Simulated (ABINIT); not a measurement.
Cu3N, 4 atoms in the cell. It takes space group Pm-3m (No. 221, cubic). The conventional cell has a = 3.807 Å, b = 3.807 Å, c = 3.807 Å, α = 90.00°, β = 90.00°, γ = 90.00°. Around Cu (site symmetry 4/mmm) lie 2 N at 1.90 Å. N (site symmetry m-3m) is surrounded by 6 Cu at 1.90 Å. 

| Property | Result |
| --- | --- |
| Program | ABINIT 10.8.3 (patched build) |
| Task | effective masses |
| Functional | RPBE |
| Potentials or basis | SG15 NC PBE v1.2 |
| Cutoff | 1143 eV |
| k mesh | 5 × 5 × 5 |
| Occupations | fixed |
| Spin | no spin polarisation |
| k points of the masses | [[0.4, 0.4, 0.4], [0.0, 0.0, 0.0]] |
| Bands of the masses | [[30, 31], [32, 32]] |

Potentials or basis: SG15 NC PBE v1.2.

The run is started by

```bash
$ abinit run.abi > log 2>&1
```

Hardware: 1 thread of Arm Neoverse V1, on a shared host.

Question: How long does it take, and how much memory?

Answer: Wall time 4.7 min on 1 thread of Arm Neoverse V1, on a shared host, peak memory 0.66 GiB. Counts: scf iterations 126, k points 10, bands 31, plane waves 4854.
